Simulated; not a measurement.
# MgF2 with indium replacing Mg: gradients before and after relaxing the atoms

Start: a supercell of MgF2 (space group Pa-3) built from a computed structure from the Materials Project (it need not be an observed phase), with all atoms left at the host's positions.

Space group R-3:H (No. 148); a = 7.0885, c = 17.3633 Å, γ = 120.00°.

| site | Wyckoff | site symmetry | x | y | z |
| --- | --- | --- | --- | --- | --- |
| In | 3b | -3. | 0.3333 | 0.6667 | 0.1667 |
| Mg2 | 3a | -3. | 0.0000 | 0.0000 | 0.0000 |
| Mg3 | 9d | -1 | 0.8333 | 0.6667 | 0.1667 |
| Mg4 | 9e | -1 | 0.5000 | 0.0000 | 0.0000 |
| F9 | 6c | 3. | 0.3333 | 0.6667 | 0.9967 |
| F10 | 6c | 3. | 0.6667 | 0.3333 | 0.1634 |
| F11 | 18f | 1 | 0.6199 | 0.5600 | 0.8900 |
| F12 | 18f | 1 | 0.9532 | 0.2266 | 0.0567 |

One atom of each set is listed; the run and its k-mesh use a cell of 24 atoms with edges of 7.09, 7.09, 7.09 Å.

The numbers come from a DFT calculation (PBE, plane waves and PAW, scalar-relativistic, 420 eV cutoff, Γ-centred 3×3×3 k-points, Fermi–Dirac smearing 0.01 eV, cell charge +1).

The largest force at the start is 0.90 eV/Å. Relaxing the ions at fixed cell moves them by 0.112 Å at most (atom 9, F) and 0.047 Å rms. End positions:

In (0.3333, 0.6667, 0.1667)
Mg2 (0.0000, 0.0000, 0.0000)
Mg3 (0.8333, 0.6667, 0.1667)
Mg4 (0.5000, 0.0000, 0.0000)
F9 (0.3333, 0.6667, 0.0031)
F10 (0.6667, 0.3333, 0.1622)
F11 (0.6213, 0.5689, 0.8906)
F12 (0.9564, 0.2316, 0.0573)

```
site  moved (Å)              first shell before                    first shell after  V_zz before (10²¹ V/m²)  η before
  In      0.000                   6 F at 2.05 Å                        6 F at 2.10 Å                    10.33      0.00
 Mg2      0.000                   6 F at 2.05 Å                        6 F at 2.07 Å                     1.30      0.00
 Mg3      0.000                   6 F at 2.05 Å                   6 F at 2.00–2.05 Å                     1.41      0.35
 Mg4      0.000                   6 F at 2.05 Å                   6 F at 2.03–2.05 Å                     1.34      0.38
  F9      0.112                  3 Mg at 2.05 Å                       3 Mg at 2.05 Å                    -4.19      0.00
 F10      0.020                  3 Mg at 2.05 Å                       3 Mg at 2.05 Å                    -5.46      0.00
 F11      0.060  2 Mg at 2.05 Å, 1 In at 2.05 Å  2 Mg at 2.00–2.04 Å, 1 In at 2.10 Å                    -6.98      0.89
 F12      0.032                  3 Mg at 2.05 Å                  3 Mg at 2.03–2.07 Å                    -4.82      0.04
```

Question: What are V_zz and η after the relaxation?

Answer: 

```csv
site,V_zz after,η after,change of V_zz
In,9.48,0.00,-0.85
Mg2,1.26,0.00,-0.04
Mg3,1.38,0.07,-0.03
Mg4,1.39,0.27,+0.05
F9,-3.59,0.00,+0.60
F10,-4.97,0.00,+0.49
F11,-7.28,0.93,-0.30
F12,-4.89,0.01,-0.07
```

The largest change of V_zz is on In, from 10.33 to 9.48. In per cent, |V_zz| changes by -8 on In, -3 to +3 on Mg, -14 to +4 on F (all sites that start above 0.5). Where |V_zz| stays above 0.1, η moves most on Mg3, from 0.35 to 0.07.

The defect repeats with the cell of 24 atoms, so it feels its images: sites between two images don't show the values beside a lone defect, and zeros or small values of η there can come from the images' arrangement. F and Mg carry a gradient in the pure host already, so the values there aren't the defect's effect alone. A uniform background compensates the cell's charge. Without spin–orbit coupling (the program notes it for In) the gradients can shift by some per cent, and by up to a factor of two, as the program warns.
Before: The cell keeps the host's lattice, where the PBE pressure is 6 GPa (in a charged cell this depends on the convention for the mean potential). The neighbours have not yet relaxed around the defect (largest force 0.90 eV/Å), so a real crystal will differ.
After: The relaxation keeps the site symmetry -3 of the start, so the impurity can't leave its site; a start off the site could end lower. The cell keeps the host's lattice, where the PBE pressure is 5 GPa (in a charged cell this depends on the convention for the mean potential).

Time and hardware: of two timed runs behind this (inputs of 24 atoms), the shorter needed 14 s of wall time and the longer 31 s, on one thread of Intel Xeon Platinum 8488C (Sapphire Rapids). Launch command: `dft run input.yaml --threads 1 --pin off --max-ram 3072MiB --backend cpu --events-out ev --progress --plain --runs-dir out`. The machines were shared, and the program was a development build.
